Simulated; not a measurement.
SnS2, space group I-42d, a single point

Program: the DFT code, driven from Python.

The script, `sns2_scf.py`:
```python
# -*- coding: utf-8 -*-
"""Single point of SnS2."""

from pathlib import Path
import itertools
import warnings

import dft as az
from ase.io.cube import read_cube_data
from ase.units import Bohr
import numpy as np

FUNCTIONAL = "pbesol"
DISPERSION = "d3bj"
K_DENSITY = 2.8
OCCUPATIONS = "Methfessel-Paxton"

warnings.simplefilter("ignore", az.DeckWarning)

crystal = (
    az.Lattice.from_parameters(6.456065, 6.456065, 6.456065, alpha=125.35651, beta=125.35651, gamma=80.94836)
    .atom("Sn", (0.75, 0.25, 0.5))
    .atom("Sn", (0.0, 0.0, 0.0))
    .atom("S", (0.875, 0.880262, 0.505262))
    .atom("S", (0.119738, 0.625, 0.994738))
    .atom("S", (0.375, 0.369738, 0.494738))
    .atom("S", (0.630262, 0.125, 0.005262))
)

# the calculation
calculation = crystal.calculation()
calculation = calculation.functional(FUNCTIONAL, dispersion=DISPERSION)
calculation = calculation.kpoints(density=K_DENSITY)
calculation = calculation.occupations(OCCUPATIONS)
calculation = calculation.density()
calculation = calculation.output_files(volumetric_format="cube").band_table()
result = calculation.run()
report = result.report

print(f"free energy      {report['free_energy_ev']:.5f} eV")
print(f"per atom         {report['free_energy_ev'] / len(result.lattice.sites):.5f} eV")
print(f"SCF iterations   {report['n_iterations']}  (converged: {report['converged']})")

# cube files hold the density in electrons per cubic bohr
folder = Path(result.write_results("cubes"))
print("\n".join((folder / "rho.cube").read_text().splitlines()[: 6 + 6]))
values, cube_atoms = read_cube_data(str(folder / "rho.cube"))
print("electrons from the file:", round(values.mean() * cube_atoms.get_volume() / Bohr ** 3, 3))

# band edges over the mesh points; the true edges can lie between them
levels = np.array(report["eigenvalues_ev"])
filled = round(report["n_electrons"] / 2)
top, bottom = levels[:, filled - 1], levels[:, filled]
print("top of band", filled, "at k =", report["kpoints_frac"][top.argmax()], f"{top.max():.4f} eV")
print("bottom of band", filled + 1, "at k =", report["kpoints_frac"][bottom.argmin()], f"{bottom.min():.4f} eV")
print(f"gap by band count {bottom.min() - top.max():.3f} eV, least direct gap {(bottom - top).min():.3f} eV")

# valence electrons inside a sphere about each atom
rho = result.density()
total = sum(channel.density_e_per_ang3 for channel in rho.channels[:2])
grid_cell = np.asarray(rho.fft_grid_basis) @ result.lattice.cell_ang
mesh = np.stack(np.meshgrid(*[np.arange(n) / n for n in rho.dims], indexing="ij"), axis=-1)
for site in result.lattice.sites:
    offset = mesh - site.position_ang @ np.linalg.inv(grid_cell)
    offset -= offset.round()
    distance = np.min([np.linalg.norm((offset + shift) @ grid_cell, axis=-1) for shift in itertools.product((-1, 0, 1), repeat=3)], axis=0)
    inside = [total[distance < radius].sum() * rho.cell_volume_ang3 / total.size for radius in (0.8, 1.0, 1.2)]
    print(site.symbol, "electrons within 0.8, 1.0, 1.2 A:", np.round(inside, 2))
```

```console
$ python sns2_scf.py
free energy      -15442.27998 eV
per atom         -2573.71333 eV
SCF iterations   6  (converged: True)
dft rho
values in e/bohr^3 (x slowest, z fastest)
    6    0.000000    0.000000    0.000000
   45    0.271115   -0.000000   -0.000000
   45    0.042653    0.267739   -0.000000
   45   -0.156884   -0.133870    0.175982
   50   50.000000    6.100097   -0.000000    3.959606
   50   50.000000    0.000000    0.000000    0.000000
   16   16.000000    8.797692    7.561865    4.001276
   16   16.000000   -4.362198    1.537732    7.877540
   16   16.000000    1.791997    1.474334    3.917935
   16   16.000000    7.892094    1.474334    0.041671
electrons from the file: 52.0
top of band 26 at k = [0.0, 0.0, 0.0] 3.6747 eV
bottom of band 27 at k = [0.0, 0.0, 0.0] 5.5224 eV
gap by band count 1.848 eV, least direct gap 1.848 eV
Sn electrons within 0.8, 1.0, 1.2 A: [ 8.58 10.15 11.31]
Sn electrons within 0.8, 1.0, 1.2 A: [ 8.57 10.14 11.31]
S electrons within 0.8, 1.0, 1.2 A: [2.11 3.49 4.68]
S electrons within 0.8, 1.0, 1.2 A: [2.11 3.49 4.68]
S electrons within 0.8, 1.0, 1.2 A: [2.11 3.49 4.68]
S electrons within 0.8, 1.0, 1.2 A: [2.11 3.49 4.68]
```

Notes:
- Absolute energies stand on the zero of these potentials, so only differences at equal settings mean something.
- Along an axis with an odd division the mesh misses the point at one half; a gap read on a finite mesh is an upper bound on this functional's gap.
- Semilocal gaps usually lie well under measured ones.
- The computed bands are complete only to about 3.4 eV above the Fermi level.
- Densities and potentials on the grid are those of the valence electrons, and inside the cores they hang on the potentials used.
- The structure comes from a database of computed cells and needn't be a stable or known phase.
- Levels are Kohn-Sham eigenvalues on this mesh, without spin-orbit coupling.
- The whole script took 10 s on 1 thread of Arm Neoverse V1, with other jobs on the host, peak memory 0.49 GiB.
